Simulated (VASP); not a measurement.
Write the native input for VASP 6.6.1 that does the following.

```yaml
Task: single point
Functional: PBEsol
Potentials_or_basis: VASP PAW PBE potentials, release 64 (Si, Ru_pv)
Cutoff: 520 eV
k_mesh: 14 × 14 × 14
Occupations: gaussian, width 0.1 eV
Spin: no spin polarisation
Further_INCAR_settings: ALGO = Normal; EDIFF = 1e-06
```

The structure of SiRu lies in POSCAR:

```
SiRu
1.0
    2.9161240700      0.0000000000      0.0000000000
    0.0000000000      2.9161240700      0.0000000000
    0.0000000000      0.0000000000      2.9161240700
Si Ru
1 1
Direct
    0.5000000000      0.5000000000      0.5000000000
    0.0000000000      0.0000000000      0.0000000000
```

The cell comes from a database or a generator and needn't be the stable form of this composition.

The input as run:

INCAR

```
PREC = Accurate
ENCUT = 520
EDIFF = 1E-6
ISMEAR = 0
SIGMA = 0.1
LREAL = False
LASPH = True
NELM = 100
ALGO = Normal
ISIF = 2
LWAVE = False
LCHARG = False
GGA = PS
```

KPOINTS

```
regular mesh
0
Gamma
  14 14 14
```

Potentials or basis: VASP PAW PBE potentials, release 64 (Si, Ru_pv).

Command:

```sh
$ cat potpaw_PBE.64/Si/POTCAR potpaw_PBE.64/Ru_pv/POTCAR > POTCAR
$ mpirun -np 1 vasp_std > vasp.out
```

Results of the run:

```json
{
 "Pressure": "-1.7 GPa",
 "Band gap on the k mesh": "none (metal or under the smearing width)"
}
```

Caveat: the PAW data sets were made with another functional, which shifts forces and pressure a little.

It took 16 s on 1 thread of Intel(R) Xeon(R) Platinum 8488C (Sapphire Rapids), with other jobs on the host, peak memory 0.16 GiB.
